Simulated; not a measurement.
## Ru on a mismatched substrate

The calculation used an electronic-structure code, DFT PBEsol, scalar-relativistic, plane waves, PAW. Run with 420 eV cutoff, 24×24×12 k-mesh, Gaussian smearing of 0.10 eV, no spin polarisation.

Reference structure (relaxed):

```xyz
2
Lattice="2.6895 0.0000 0.0000 -1.3447 2.3292 0.0000 0.0000 0.0000 4.2519" Properties=species:S:1:pos:R:3 pbc="T T T"
Ru    0.0000    1.5528    1.0630
Ru    1.3447    0.7764    3.1890
```

The a-b plane is strained alike in both directions, as on a substrate, while c and the atoms relax within the symmetry that the strain leaves. Stress is positive in compression; energies are free energies at the smearing used, per atom. In a metal the modulus and the response of c depend on the k mesh and the smearing, and in simple metals such as Al they can be off by tens of per cent.

```tsv
strain (%)	c (Å)	σ in plane (GPa)	ΔE (meV/atom)
-3.0	4.3216	26.36	63.00
-2.0	4.2966	16.79	27.72
-1.0	4.2719	8.26	7.19
+0.0	4.2519	0.41	0.00
+1.0	4.2247	-6.27	4.83
+2.0	4.2016	-12.32	20.47
+3.0	4.1789	-17.68	45.77
```

Question: Get the biaxial modulus twice, from the stresses and from the energies of the innermost pair.

Answer: From stress: M = −Δσ/Δε = (8.26 − (-6.27)) / 0.020 = 726 GPa. Two in-plane directions each store σε/2, so the energy density is Mε²: M = (mean ΔE)/(V ε²) = 6.01 meV / (13.318 Å³ × 0.010²) × 0.16022 GPa Å³/meV = 723 GPa. The two agree.

Question: How well does Mε², with M from the stresses, predict the outermost points?

Answer: 54.3 meV predicted against 63.0 computed at -3.0 %; 54.3 meV predicted against 45.8 computed at +3.0 %. Compression costs more than stretching, the usual sign of bonds that stiffen as they shorten.

Question: How does c respond, and up to what thickness can a film with 1 % or 2 % misfit stay coherent on a thick substrate?

Answer: c answers with ε_c = −0.56 ε. In an isotropic solid that ratio is 2ν/(1 − ν), so ν = r/(2 + r) = 0.22. A film of thickness h stores Mε²h per area, 72.6 mJ/m² per nm at 1 %. The Matthews–Blakeslee balance for pure edge misfit dislocations, h = b/(8πf(1 + ν)) × (ln(h/b) + 1), with b taken as the in-plane vector a = 2.69 Å, solved by iteration, gives 3.0 nm at f = 1 % and 1.0 nm at 2 %. This is an isotropic estimate in which the moduli cancel; the real Burgers vector, glide system, anisotropy and slow kinetics can shift it by a factor of a few, mostly upward.

Wall time of the runs with 2 atoms in the input, where recorded: PBEsol single point, 9.5 s on one thread of Arm Neoverse V1; PBEsol cell relaxation (6 runs), 43 to 46 s each on one thread of Intel Xeon Platinum 8259CL (Skylake/Cascade Lake). Launch command: `dft run input.yaml --threads 1 --pin off --max-ram 2560MiB --backend cpu --events-out ev --progress --plain --runs-dir out`. Each time covers all that its run computed. The hosts were shared, so the times are rough. The program was a development build.
